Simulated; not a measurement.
# Cr3GaN (Pm-3m): a series of runs

One crystal, Cr3GaN, is run at these levels: PBEsol; tasks: single point.

Program: an electronic-structure code. These are calculated values, not measurements. Logs are shortened: lines on timing, memory, paths and dates and some standing lists are left out, and cuts for length are marked.

**1. Starting point**

It takes space group Pm-3m (No. 221, cubic). Conventional cell: a = 3.829 Å, b = 3.829 Å, c = 3.829 Å, α = 90.00°, β = 90.00°, γ = 90.00°. Ga (site symmetry m-3m) has 12 Cr at 2.71 Å as nearest neighbours. Around Cr (site symmetry 4/mmm) lie 2 N at 1.91 Å. Around N (site symmetry m-3m) lie 6 Cr at 1.91 Å.

The cell comes from a database or a generator and needn't be the stable form of this composition.

**2. Single point, PBEsol, collinear spin, ferromagnetic start**

Input file input.yaml:

```yaml
crystal:
  lattice:
    - [3.829202, 0.0, 0.0]
    - [0.0, 3.829202, 0.0]
    - [0.0, 0.0, 3.829202]
  atoms:
    - { symbol: Ga, position: [0.0, 0.0, 0.0] }
    - { symbol: Cr, position: [0.5, 0.5, 0.0], spin: 3.0 }
    - { symbol: Cr, position: [0.0, 0.5, 0.5], spin: 3.0 }
    - { symbol: Cr, position: [0.5, 0.0, 0.5], spin: 3.0 }
    - { symbol: "N", position: [0.5, 0.5, 0.5] }
hamiltonian:
  xc: pbesol
  pseudopotentials: { kind: paw }
magnetization:
  spin_polarized: true
kpoints:
  mp_grid: { grid: [7, 7, 7] }
scf:
  occupations: { method: fermi_dirac, width: 0.05 }
output:
  forces: true
  stress: true
  eigenvalues: true
  write_density: true
  write_potential: true
  elf: true
  volumetric_format: npy
```

Potentials or basis: built-in PAW.

On the command line:

```console
dft run input.yaml --threads 2 --pin off --max-ram 5632MiB --backend cpu --events-out ev --progress --plain --runs-dir out
```

Log:

```text
Warning: RAYON_NUM_THREADS=2 ignored (pool sized by the plan → 2); use --threads N
Engine: dft, x86_64-unknown-linux-gnu
Pseudopotentials: kind: paw
Pseudopotential: Ga, paw, valence charge 13, recommended cutoff 420 eV (normal), Ga.paw
Pseudopotential: Cr, paw, valence charge 14, recommended cutoff 420 eV (normal), Cr.paw
Pseudopotential: N, paw, valence charge 5, recommended cutoff 420 eV (normal), N.paw
Functional definition: PBEsol
  exchange = pbesol_x
  correlation = pbesol_c
Crystal: 5 atoms, lattice volume = 56.147 Å³
Basis set: ecut = 420 eV, 1045 PW (Γ), exchange–correlation on 54×54×54 points (8 copies of the dense FFT grid, shifted against one another)
Bands: 42, of which v1, the nominal top of the filled ones, is band 30 counted from 1 (29 counted from 0)
Symmetry: 48 space group operations
Space group: Pm-3m (ITA 221), of the structure as read, at distance tolerance 3.8e-5 Å
Magnetic group: BNS 221.92 (UNI 1594), of the structure as read, at distance tolerance 3.8e-5 Å
k-points: 20 of 343
Non-local potential: Ga, projectors of the file, l = 0: 2, l = 1: 2, l = 2: 3, l = 3: 1
Non-local potential: Cr, projectors of the file, l = 0: 3, l = 1: 2, l = 2: 3, l = 3: 1
Non-local potential: N, projectors of the file, l = 0: 2, l = 1: 2, l = 2: 1
PAW form: soft (Blöchl's): semilocal exchange-correlation on the pseudo side does not see the compensation charge
PAW frozen core: Ga, regenerated for the run's functional, and the local potential with it (the file was generated under x = pbe(κ = 0.804, μ = 0.2195149727645171), c = pbe(β = 0.06672455060314922))
PAW frozen core: Cr, regenerated for the run's functional, and the local potential with it (the file was generated under x = pbe(κ = 0.804, μ = 0.2195149727645171), c = pbe(β = 0.06672455060314922))
PAW frozen core: N, regenerated for the run's functional, and the local potential with it (the file was generated under x = pbe(κ = 0.804, μ = 0.2195149727645171), c = pbe(β = 0.06672455060314922))
PAW one-centre angular grid: Ga, 590 points (default); XC on 64 Gauss nodes
PAW one-centre angular grid: Cr, 590 points (default); XC on 64 Gauss nodes
PAW one-centre angular grid: N, 110 points (default); XC on 64 Gauss nodes
Initial density: superposition of atomic densities (chi_scale 0.1, normalization cell, long waves kept (reshape's long-wave potential 0.01 eV rms))
Starting moments: Σ|m| = 9 μB on 3 of 5 sites
Initial wavefunctions: pseudopotential atomic-orbital guess
Functional: x = pbesol(κ = 0.804, μ = 0.12345679012345678), c = pbesol(β = 0.046)
SCF iter   1: F=—  HF=-14179.074955 eV  |F-HF|=—  |Δ(HF+E_count)|=         —  Δρ=2.37e-1 (↑2.37e-1 ↓9.84e-2)  dr2=1.66e1  dr2_m=1.33e1  M=1.205 μB ∫|m|=1.395 μB  β_m=0.30  ethr=3.10e-3  ⟨swp⟩=5.3  Hψ=5265  notcnv=0
Mixer restart at iter 1: flushing history
preconditioner: auto → Kerker (q_TF=auto, 2.759 Å⁻¹)  [metal: Δε(μ)=0.016 eV  Ē_g=11.528 eV  σ=0.050 eV  W_gap=0.08  n_scr=18 (ndim 8)  ℏωp=29.7 eV  f_vac=0.000  D(μ)=5.18/eV (n_scr^D=80)]
spin=Collinear: Kerker preconditioning applied to the charge; magnetization (m = ρ↑ − ρ↓) channel mixes plain (no charge-response kernel on spin).
SCF iter   2: F=—  HF=-14173.250524 eV  |F-HF|=—  |Δ(HF+E_count)|=    5.82e0  Δρ=1.38e-1 (↑1.38e-1 ↓7.79e-2)  dr2=3.98e0  dr2_m=5.67e0  M=1.498 μB ∫|m|=1.657 μB  β_m=0.51  ethr=3.10e-3  ⟨swp⟩=2.9  Hψ=3645  notcnv=0  defer=81
SCF iter   3: F=—  HF=-14170.942590 eV  |F-HF|=—  |Δ(HF+E_count)|=    2.31e0  Δρ=4.16e-2 (↑4.16e-2 ↓3.87e-2)  dr2=1.52e-1  dr2_m=7.82e-1  M=0.988 μB ∫|m|=1.110 μB  β_m=0.71  ethr=3.10e-3  ⟨swp⟩=2.0  Hψ=2630  notcnv=0  defer=81
SCF iter   4: F=—  HF=-14170.996526 eV  |F-HF|=—  |Δ(HF+E_count)|=   5.39e-2  Δρ=1.21e-2 (↑4.90e-3 ↓1.21e-2)  dr2=7.03e-2  dr2_m=2.90e-2  M=0.166 μB ∫|m|=0.227 μB  β_m=0.86  ethr=2.54e-4  ⟨swp⟩=3.1  Hψ=3298  notcnv=0  defer=81
SCF iter   5: F=—  HF=-14170.980248 eV  |F-HF|=—  |Δ(HF+E_count)|=   1.63e-2  Δρ=2.89e-3 (↑2.38e-3 ↓2.89e-3)  dr2=6.86e-3  dr2_m=8.64e-4  M=0.031 μB ∫|m|=0.052 μB  β_m=0.81  ethr=1.17e-4  ⟨swp⟩=2.1  Hψ=3015  notcnv=0  defer=74
SCF iter   6: F=—  HF=-14170.970991 eV  |F-HF|=—  |Δ(HF+E_count)|=   9.26e-3  Δρ=2.19e-3 (↑1.75e-3 ↓2.19e-3)  dr2=4.81e-3  dr2_m=1.12e-4  M=-0.007 μB ∫|m|=0.007 μB  β_m=0.75  ethr=1.14e-5  ⟨swp⟩=2.5  Hψ=2970  notcnv=0  defer=74
SCF iter   7: F=—  HF=-14170.972032 eV  |F-HF|=—  |Δ(HF+E_count)|=   1.04e-3  Δρ=1.33e-3 (↑1.33e-3 ↓3.55e-4)  dr2=7.21e-4  dr2_m=2.63e-4  M=0.015 μB ∫|m|=0.020 μB  β_m=0.88  ethr=8.01e-6  ⟨swp⟩=2.0  Hψ=2766  notcnv=0  defer=74
SCF iter   8: F=—  HF=-14170.972202 eV  |F-HF|=—  |Δ(HF+E_count)|=   1.70e-4  Δρ=4.99e-4 (↑4.99e-4 ↓3.34e-4)  dr2=1.35e-5  dr2_m=8.81e-5  M=0.007 μB ∫|m|=0.009 μB  β_m=0.88  ethr=1.20e-6  ⟨swp⟩=2.1  Hψ=2315  notcnv=0  defer=74
SCF iter   9: F=—  HF=-14170.971867 eV  |F-HF|=—  |Δ(HF+E_count)|=   3.35e-4  Δρ=2.70e-5 (↑2.41e-5 ↓2.70e-5)  dr2=6.82e-7  dr2_m=1.33e-7  M=0.000 μB ∫|m|=0.000 μB  β_m=0.94  ethr=2.24e-8  ⟨swp⟩=2.4  Hψ=2934  notcnv=0  defer=74
SCF iter  10: F=—  HF=-14170.971867 eV  |F-HF|=—  |Δ(HF+E_count)|=   8.44e-8  Δρ=2.93e-5 (↑2.93e-5 ↓7.22e-6)  dr2=4.33e-7  dr2_m=1.35e-7  M=0.000 μB ∫|m|=0.000 μB  β_m=0.97  ethr=1.14e-9  ⟨swp⟩=2.1  Hψ=2568  notcnv=0  defer=74
SCF iter  11: F=—  HF=-14170.971867 eV  |F-HF|=—  |Δ(HF+E_count)|=   9.08e-8  Δρ=6.18e-6 (↑3.64e-6 ↓6.18e-6)  dr2=9.58e-9  dr2_m=1.08e-8  M=0.000 μB ∫|m|=0.000 μB  β_m=0.98  ethr=7.21e-10  ⟨swp⟩=2.6  Hψ=2756  notcnv=0  defer=74
SCF iter  12: F=—  HF=-14170.971867 eV  |F-HF|=—  |Δ(HF+E_count)|=  2.27e-10  Δρ=2.11e-6 (↑2.11e-6 ↓1.45e-6)  dr2=5.75e-9  dr2_m=7.81e-11  M=0.000 μB ∫|m|=0.000 μB  β_m=0.95  ethr=1.60e-11  ⟨swp⟩=2.0  Hψ=2918  notcnv=0  defer=74
SCF iter  13: F=-14170.971867 eV  HF=-14170.971867 eV  |F-HF|=9.46e-11  |Δ(HF+E_count)|=   1.73e-9  Δρ=2.74e-7 (↑1.96e-7 ↓2.74e-7)  dr2=1.18e-10  dr2_m=1.49e-12  M=0.000 μB ∫|m|=0.000 μB  ethr=9.58e-12  ⟨swp⟩=9.2  Hψ=9026  notcnv=0
SCF 1 converged in 13 iterations: F = -14170.971867 eV  dr2 = 1.18e-10
Symmetry: 16 space group operations
k-points: 40 of 343
Initial density: read from a saved state, or passed on in memory by an earlier SCF of this step, an earlier step, the calling program or the single point that the run made first
Starting moments: Σ|m| = 9 μB on 3 of 5 sites; this step starts from the density that it was given
Initial wavefunctions: those read from a saved state, or passed on in memory by an earlier step or the calling program
iter 1 solved again at ethr=1.00e-12 eV; its pass at ethr=1.67e-6 eV (dr2=1.18e-10 eV) is discarded
SCF iter   1: F=—  HF=-14170.971867 eV  |F-HF|=—  |Δ(HF+E_count)|=         —  Δρ=2.74e-7 (↑1.96e-7 ↓2.74e-7)  dr2=1.18e-10  dr2_m=1.49e-12  M=0.000 μB ∫|m|=0.000 μB  ethr=1.00e-12  ⟨swp⟩=1.0  Hψ=14337  notcnv=0
preconditioner: auto → Kerker (q_TF=auto, 2.759 Å⁻¹)  [metal: Δε(μ)=0.066 eV  Ē_g=10.435 eV  σ=0.050 eV  W_gap=0.32  n_scr=18 (ndim 8)  ℏωp=29.7 eV  f_vac=0.000  D(μ)=4.34/eV (n_scr^D=56)]
spin=Collinear: Kerker preconditioning applied to the charge; magnetization (m = ρ↑ − ρ↓) channel mixes plain (no charge-response kernel on spin).
SCF iter   2: F=—  HF=-14170.972285 eV  |F-HF|=—  |Δ(HF+E_count)|=   4.18e-4  Δρ=3.49e-4 (↑3.49e-4 ↓3.38e-4)  dr2=8.63e-7  dr2_m=6.06e-5  M=-0.000 μB ∫|m|=0.393 μB  ethr=1.67e-6  ⟨swp⟩=1.0  Hψ=11931  notcnv=0
SCF iter   3: F=—  HF=-14170.977652 eV  |F-HF|=—  |Δ(HF+E_count)|=   5.37e-3  Δρ=2.45e-4 (↑2.45e-4 ↓2.11e-4)  dr2=8.77e-5  dr2_m=5.11e-6  M=-0.410 μB ∫|m|=2.369 μB  ethr=1.80e-7  ⟨swp⟩=1.0  Hψ=10292  notcnv=0
SCF iter   4: F=—  HF=-14170.977646 eV  |F-HF|=—  |Δ(HF+E_count)|=   5.67e-6  Δρ=3.81e-5 (↑2.65e-5 ↓3.81e-5)  dr2=4.08e-7  dr2_m=3.71e-7  M=-0.418 μB ∫|m|=2.382 μB  ethr=1.95e-7  ⟨swp⟩=1.0  Hψ=7393  notcnv=0
SCF iter   5: F=—  HF=-14170.977647 eV  |F-HF|=—  |Δ(HF+E_count)|=   4.61e-7  Δρ=7.37e-6 (↑7.37e-6 ↓6.18e-6)  dr2=5.02e-8  dr2_m=7.68e-9  M=-0.422 μB ∫|m|=2.388 μB  ethr=1.67e-10  ⟨swp⟩=1.4  Hψ=8848  notcnv=0
SCF iter   6: F=-14170.977647 eV  HF=-14170.977647 eV  |F-HF|=5.89e-9  |Δ(HF+E_count)|=   2.34e-8  Δρ=2.33e-6 (↑1.13e-6 ↓2.33e-6)  dr2=5.95e-9  dr2_m=3.40e-10  M=-0.422 μB ∫|m|=2.390 μB  ethr=1.28e-10  ⟨swp⟩=1.0  Hψ=8457  notcnv=0
SCF iter   7: F=-14170.977647 eV  HF=-14170.977647 eV  |F-HF|=5.88e-9  |Δ(HF+E_count)|=  5.46e-12  Δρ=2.33e-6 (↑1.14e-6 ↓2.33e-6)  dr2=5.95e-9  dr2_m=3.39e-10  M=-0.422 μB ∫|m|=2.390 μB  ethr=9.92e-12  ⟨swp⟩=1.0  Hψ=9575  notcnv=0
SCF 2 converged in 7 iterations: F = -14170.977647 eV  dr2 = 5.95e-9
iter 1 solved again at ethr=9.97e-12 eV; its pass at ethr=3.10e-3 eV (dr2=5.98e-9 eV) is discarded
SCF iter   1: F=—  HF=-14170.977647 eV  |F-HF|=—  |Δ(HF+E_count)|=         —  Δρ=2.33e-6 (↑1.13e-6 ↓2.33e-6)  dr2=5.95e-9  dr2_m=3.42e-10  M=-0.422 μB ∫|m|=2.390 μB  β_m=0.30  ethr=9.97e-12  ⟨swp⟩=1.5  Hψ=10718  notcnv=0
preconditioner: auto → Kerker (q_TF=auto, 2.759 Å⁻¹)  [metal: Δε(μ)=0.009 eV  Ē_g=10.478 eV  σ=0.050 eV  W_gap=0.05  n_scr=18 (ndim 8)  ℏωp=29.7 eV  f_vac=0.000  D(μ)=4.91/eV (n_scr^D=56)]
spin=Collinear: Kerker preconditioning applied to the charge; magnetization (m = ρ↑ − ρ↓) channel mixes plain (no charge-response kernel on spin).
SCF iter   2: F=-14170.977647 eV  HF=-14170.977647 eV  |F-HF|=7.93e-9  |Δ(HF+E_count)|=  4.64e-10  Δρ=2.10e-6 (↑2.10e-6 ↓1.30e-6)  dr2=8.16e-9  dr2_m=1.22e-10  M=-0.422 μB ∫|m|=2.390 μB  ethr=9.92e-12  ⟨swp⟩=7.3  Hψ=14627  notcnv=0
SCF 3 converged in 2 iterations: F = -14170.977647 eV  dr2 = 8.16e-9
WARN: the starting moments were not kept: 2 of 3 ended reversed and 1 kept their direction, counting a site from 0.1 of the cell's largest site moment. The largest reversed, site 3 (counted from 0, in the order of the report's site_moments_mub), started with +3.0 μB and closes at -5.4e-1 μB in its sphere. The net magnetisation is 4.2e-1 μB in size, at most 0.1 of the 9 μB that the starting moments add up to as vectors. The SCF closed on another magnetic arrangement than the starting moments describe; that does not show which of the two is lower. This SCF took its magnetisation from a saved state (the deck's checkpoint.read, a session's seed or a resume), or from the single point or search that the run made first, and not from the starting moments. Where the run's atoms have moved since that state, how it is taken is a key of its own (checkpoint.density_extrapolation: follow_atoms, where typed, takes the whole of its magnetisation to them with its atoms, but for some exceptions; the density_extrapolation keyword of a session's seed is the same key). To be rid of a resumed run's state, run its deck in a fresh run directory. To be rid of the state of a single point that the run made first, give starting moments in the input or, where a deck that gives them still makes one, type scf.lower_state_search: off. To try another start, run it without that state.
SCF converged after 2 iterations
Stability not told: the lowest value that the SCF's own minimisation read on its close, 7.0e-2 (residual 1.2e-5), is positive but too near zero to vouch for directions that it does not look along: no lower mode is shown, and none is ruled out
Magnetization: -0.4224 μB (29.7888 up, 30.2112 down)
Absolute magnetization: 2.3918 μB (∫|ρ↑−ρ↓|, with the PAW one-centre terms)
Spin contamination: 0.4929 ħ² per cell (⟨S²⟩ above its minimum at these occupations)
Per-site moments (μB) at R_I (Å): [(0.0036473868710900103, 1.1169075640523995), (-0.5403684048596423, 0.7897729125), (0.7388517694392536, 0.7897729125), (-0.540368404859643, 0.7897729125), (0.008143061883965231, 0.7897729125)]
Free energy (F): -14170.977647 eV
Harris-Foulkes:  -14170.977647 eV  (|F-HF|=7.93e-9)
Internal energy: -14170.937053 eV  (E = F + TS)
E sigma→0 (E₀):  -14170.957350 eV
Entropy (-TS):   -0.040594 eV (-8.119 meV/atom)
Fermi energy:    16.742114 eV
--- Per-component energies (eV) ---
  E_band       = -459.566020
  E_kinetic    = 1282.198694
  E_local      = -5602.361852  (includes V_loc(G=0)·N_el)
  E_nonlocal   = 713.780877
  E_hartree    = 2482.506960
  E_xc         = -545.989436
  E_vxc        = -669.758461  (∫ρ·V_xc dr)
  E_paw        = -5574.755340  (= ΣΔE_a)
  E_vpaw       = -1148.439209  (= ΣTr[D̂ρ^β])
  E_aug_tail   = 0.001231  (compensation charges beyond the density's cutoff)
  E_ewald      = -6927.689262
  E_core_change = 1.371075  (= ΣΔE_core)
  E_smearing   = -0.040594  (= −TS)
  E_closure    = -0.000000  (closes the sum)
  Σ components = -14170.977647   (vs F -14170.977647, Δ=0.00e0)
--- Forces (eV/Å), atoms counted from 1 ---
  atom   1  Ga    -0.00000000     0.00000000     0.00000000
  atom   2  Cr     0.00000000     0.00000000     0.00000000
  atom   3  Cr     0.00000000     0.00000000     0.00000000
  atom   4  Cr    -0.00000000     0.00000000     0.00000000
  atom   5  N      0.00000000    -0.00000000     0.00000000
  max |Σ_I F_I| component: 1.89e-29 eV/Å
--- Stress (GPa, compression-positive) ---
       -8.158580      -0.000000       0.000000
       -0.000000      -8.112335       0.000000
        0.000000       0.000000      -8.112335
  P = ⅓ Tr σ = -8.1278 GPa (-81.278 kbar)
--- Band table (eV; the first three rows and the last of 80) ---
  k-point 0 ↑: bands = ["-55.1932", "-54.3967", "-54.3313", "-26.7581", "-26.7130", "-26.7130", "-26.1059", "-26.1059", "-25.7704", "-25.7704", "-25.7472", "-25.7201", "-0.6888", "2.1362", "2.1377", "2.1527", "2.1604", "2.1604", "7.6910", "12.0335", "12.0335", "12.0400", "13.9128", "13.9128", "13.9945", "14.0012", "14.3439", "16.5253", "17.1398", "17.1593", "17.1593", "17.4929", "18.5501", "18.6083", "18.6083", "18.7040", "18.7040", "18.7671", "18.8158", "20.5467", "24.6314", "24.7267"]
  k-point 1 ↑: bands = ["-55.1929", "-54.3936", "-54.3347", "-26.7549", "-26.7123", "-26.7089", "-26.1041", "-26.0972", "-25.7819", "-25.7800", "-25.7476", "-25.7230", "-0.5716", "2.1395", "2.1472", "2.1544", "2.1613", "2.1620", "7.8313", "11.4956", "11.8959", "11.9069", "13.8915", "13.9597", "13.9864", "14.0496", "14.4615", "16.4486", "16.8283", "16.9394", "17.0834", "17.2626", "18.4049", "18.5049", "18.6066", "18.6181", "19.0218", "19.3314", "19.4221", "20.7592", "24.6800", "25.0904"]
  k-point 2 ↑: bands = ["-55.1922", "-54.3848", "-54.3440", "-26.7476", "-26.7106", "-26.6992", "-26.0992", "-26.0754", "-25.8091", "-25.8038", "-25.7492", "-25.7291", "-0.2889", "2.1464", "2.1585", "2.1633", "2.1657", "2.1693", "8.1241", "10.6670", "11.6410", "11.6600", "13.1186", "14.0448", "14.0597", "14.0739", "14.9076", "16.2396", "16.5159", "16.7584", "16.9044", "17.2314", "17.9922", "18.4247", "18.4318", "18.6037", "19.6624", "20.4504", "20.6151", "20.8457", "24.6353", "25.7245"]
  k-point 39 ↓: bands = ["-55.0457", "-55.0424", "-54.2611", "-26.9034", "-26.6465", "-26.5624", "-26.5593", "-26.4464", "-26.3606", "-25.9279", "-25.6567", "-25.6566", "1.3207", "2.1333", "2.1357", "2.1440", "2.2092", "2.2144", "8.8231", "8.8260", "8.8400", "9.8814", "14.0198", "14.3349", "14.3389", "15.5314", "15.5650", "15.7267", "15.7563", "15.8559", "15.9241", "17.0452", "17.5003", "18.2781", "18.3395", "18.4916", "19.5758", "20.4126", "20.4509", "20.5740", "25.1230", "26.0123"]
```

Wall time 18 s (2 threads of AMD EPYC 9R45 (Zen 5), shared host); peak memory 0.88 GiB.

Results:

- Free energy: -14170.9776 eV
- Pressure: -8.1 GPa
- Band gap on the k mesh: none (metal or under the smearing width)
- Net moment: -0.42 μB per cell
- Absolute moment: 2.39 μB per cell
- Site moments: Ga +0.00; Cr -0.54, +0.74; N +0.01 μB

Levels at points of the mesh, in eV from the Fermi level:
Spin up:
```tsv
k point	band 27	band 28	band 29	band 30	band 31	band 32
(0.00, 0.00, 0.00)	-2.40	-0.22	0.40	0.42	0.42	0.75
```
Spin down:
| k point | band 27 | band 28 | band 29 | band 30 | band 31 | band 32 | band 33 | band 34 |
| --- | --- | --- | --- | --- | --- | --- | --- | --- |
| (0.00, 0.00, 0.00) | -2.53 | -0.14 | -0.14 | 0.26 | 0.50 | 0.59 | 1.63 | 1.64 |

Caveat: the PAW data sets come from PBE, with cores solved anew for the run's functional, which leaves a small shift of forces and pressure; the starting moments weren't kept.

**3. Single point, PBEsol, collinear spin, antiferromagnetic start**

Edit input.yaml of step 2 so:

```diff
@@ -8,3 +8,3 @@
     - { symbol: Cr, position: [0.5, 0.5, 0.0], spin: 3.0 }
-    - { symbol: Cr, position: [0.0, 0.5, 0.5], spin: 3.0 }
+    - { symbol: Cr, position: [0.0, 0.5, 0.5], spin: -3.0 }
     - { symbol: Cr, position: [0.5, 0.0, 0.5], spin: 3.0 }
@@ -24,5 +24 @@
   eigenvalues: true
-  write_density: true
-  write_potential: true
-  elf: true
-  volumetric_format: npy
```

Potentials or basis: built-in PAW.

On the command line:

```console
dft run input.yaml --threads 2 --pin off --max-ram 5632MiB --backend cpu --events-out ev --progress --plain --runs-dir out
```

It took 4.4 s on 2 threads of AMD EPYC 9R45 (Zen 5), shared host; peak memory 0.55 GiB.

It converged, with:

| Property | Result |
| --- | --- |
| Free energy | -14170.9776 eV |
| Pressure | -8.1 GPa |
| Band gap on the k mesh | none (metal or under the smearing width) |
| Net moment | 0.42 μB per cell |
| Absolute moment | 2.39 μB per cell |
| Site moments | Ga -0.00; Cr +0.54, -0.74; N -0.01 μB |

Levels at points of the mesh, in eV from the Fermi level:
Spin up:
| k point | band 27 | band 28 | band 29 | band 30 | band 31 | band 32 | band 33 | band 34 |
| --- | --- | --- | --- | --- | --- | --- | --- | --- |
| (0.00, 0.00, 0.00) | -2.53 | -0.14 | -0.14 | 0.26 | 0.50 | 0.59 | 1.63 | 1.64 |
Spin down:
```
           k point  band 26  band 27  band 28  band 29  band 30  band 31  band 32  band 33
(0.00, 0.00, 0.00)    -2.74    -2.40    -0.22     0.40     0.42     0.42     0.75     1.81
```

Caveat: the PAW data sets come from PBE, with cores solved anew for the run's functional, which leaves a small shift of forces and pressure.

**4. Single point, PBEsol, collinear spin, ferrimagnetic start**

Edit input.yaml of step 3 so:

```diff
@@ -8,3 +8,3 @@
     - { symbol: Cr, position: [0.5, 0.5, 0.0], spin: 3.0 }
-    - { symbol: Cr, position: [0.0, 0.5, 0.5], spin: -3.0 }
+    - { symbol: Cr, position: [0.0, 0.5, 0.5], spin: -1.5 }
     - { symbol: Cr, position: [0.5, 0.0, 0.5], spin: 3.0 }
```

On the command line:

```console
dft run input.yaml --threads 2 --pin off --max-ram 5632MiB --backend cpu --events-out ev --progress --plain --runs-dir out
```

It took 4.4 s on 2 threads of AMD EPYC 9R45 (Zen 5), shared host; peak memory 0.54 GiB.

Results (log left out):

| Property | Result |
| --- | --- |
| Free energy | -14170.9776 eV |
| Pressure | -8.1 GPa |
| Band gap on the k mesh | none (metal or under the smearing width) |
| Net moment | 0.42 μB per cell |
| Absolute moment | 2.39 μB per cell |
| Site moments | Ga -0.00; Cr +0.54, -0.74; N -0.01 μB |

Levels at points of the mesh, in eV from the Fermi level:
Spin up:
```csv
k point,band 27,band 28,band 29,band 30,band 31,band 32,band 33,band 34
"(0.00, 0.00, 0.00)",-2.53,-0.14,-0.14,0.26,0.50,0.59,1.63,1.64
```
Spin down:
| k point | band 25 | band 26 | band 27 | band 28 | band 29 | band 30 | band 31 | band 32 | band 33 | band 34 |
| --- | --- | --- | --- | --- | --- | --- | --- | --- | --- | --- |
| (0.00, 0.00, 0.00) | -2.75 | -2.74 | -2.40 | -0.22 | 0.40 | 0.42 | 0.42 | 0.75 | 1.81 | 1.87 |

Caveat: the PAW data sets come from PBE, with cores solved anew for the run's functional, which leaves a small shift of forces and pressure. With open d or f shells a metallic result of PBEsol can be an artefact of self-interaction; +U or a hybrid may open a gap.

**5. The runs side by side**

```tsv
spin	gap on the mesh (eV)	pressure (GPa)	moment (μB)
collinear, ferromagnetic start	none	-8.1	0.42
collinear, antiferromagnetic start	none	-8.1	0.42
collinear, ferrimagnetic start	none	-8.1	0.42
```

Alike in all rows: task single point; level PBEsol; potentials or basis built-in PAW; cell as given; k mesh 7 × 7 × 7; cutoff (eV) 420; smearing fermi-dirac 0.05 eV.

Every run on the cell as given and a fine mesh finds a metal.

Caveats: the PAW data sets come from PBE, with cores solved anew for the run's functional, which leaves a small shift of forces and pressure; the starting moments weren't kept (some runs).

Absolute energies hang on the potentials; compare differences alone.
